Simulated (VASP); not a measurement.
**Cr: single point with LDA**

Cr:

```
CELL_PARAMETERS angstrom
-1.48445 1.48445 1.48445
1.48445 -1.48445 1.48445
1.48445 1.48445 -1.48445
ATOMIC_POSITIONS crystal
Cr 0.00000 0.00000 0.00000
```

```json
{
 "Program": "VASP 6.6.1",
 "Task": "single point",
 "Functional": "LDA",
 "Potentials or basis": "VASP PAW LDA potentials, release 54 (Cr_pv)",
 "Cutoff": "520 eV",
 "k mesh": "12 × 12 × 12",
 "Occupations": "gaussian, width 0.02 eV",
 "Spin": "collinear spin, ferromagnetic start",
 "Starting moments": "[3.0] μB",
 "Further INCAR settings": "ALGO = Normal; EDIFF = 1.00e-06; NBANDS = 16"
}
```

- Pressure: -38.1 GPa
- Band gap on the k mesh: none (metal or under the smearing width)
- Net moment: 0.00 μB per cell
- Valence electrons inside the program's atomic spheres: Cr 10.83

Levels at points of the mesh, in eV from the Fermi level:
Spin up:
```
           k point  band 2  band 3  band 4  band 5  band 6  band 7  band 8  band 9  band 10  band 11
(0.00, 0.00, 0.00)  -42.48  -42.48   -7.34   -0.77   -0.77   -0.77    0.91    0.91     5.29    21.36
(0.50, 0.00, 0.00)  -42.68  -42.48   -3.86   -2.07    0.91    0.93    1.18    2.40     5.29     8.54
(0.50, 0.50, 0.50)  -42.92  -42.92   -3.65   -3.65    2.08    2.08    2.08    5.29     9.54     9.54
```
Spin down:
| k point | band 4 | band 5 | band 6 | band 7 | band 8 | band 9 |
| --- | --- | --- | --- | --- | --- | --- |
| (0.00, 0.00, 0.00) | -7.34 | -0.77 | -0.77 | -0.77 | 0.91 | 0.91 |
| (0.50, 0.00, 0.00) | -3.86 | -2.07 | 0.91 | 0.93 | 1.18 | 2.40 |
| (0.50, 0.50, 0.50) | -3.65 | -3.65 | 2.08 | 2.08 | 2.08 | 5.29 |

Run time: 20 s on 1 thread of Intel(R) Xeon(R) 6975P-C (Granite Rapids), with other jobs on the host, peak memory 0.13 GiB.

Caveat: the starting moments collapsed, and a magnetic state may lie lower; the pressure on the cell as given is tens of GPa.
